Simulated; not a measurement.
# How much do the gradients of Sr₃SnO depend on the method?

Cell: a COD entry, atoms as given.

```xyz
5
Lattice="5.1200 0.0000 0.0000 0.0000 5.1200 0.0000 0.0000 0.0000 5.1200" Properties=species:S:1:pos:R:3 pbc="T T T"
Sr    0.0000    2.5600    2.5600
Sr    2.5600    0.0000    2.5600
Sr    2.5600    2.5600    0.0000
Sn    0.0000    0.0000    0.0000
O     2.5600    2.5600    2.5600
```

Atoms are numbered from 1 in the order listed; like atoms form one site, named after its first atom.

First run. Computed with an electronic-structure code: DFT, PBE, plane waves and PAW, scalar-relativistic, 420 eV cutoff, Γ-centred 9×9×9 k-points, Fermi–Dirac smearing 0.05 eV.

| site | atom | V_zz (10²¹ V/m²) | η |
| --- | --- | --- | --- |
| Sr | 1 | -6.82 | 0.00 |

Second run. The same atoms and settings, except that spin–orbit coupling is included (fully relativistic PAW files).

(1) Given the first result, estimate the second.

## Answers

(1) 

```csv
site,atom,V_zz,η,change of V_zz
Sr,1,-6.81,0.00,+0.01
```

No V_zz moves by more than 0.01. Sites without a gradient aren't listed.

The run finds no gap above 0.1 eV (a metal, or nearly one), so the gradients can move by 10 % or more with the k-mesh.

Time and hardware: of two timed runs behind this (inputs of 5 atoms), the shorter took 2 s of wall time and the longer 9.8 s, on 4 threads of Intel Xeon 6975P-C (Granite Rapids). Launch command: `dft run input.yaml --threads 4 --pin off --max-ram 10240MiB --backend cpu --events-out ev --progress --plain --runs-dir out`. The hosts were shared with other jobs. The program was a development build.
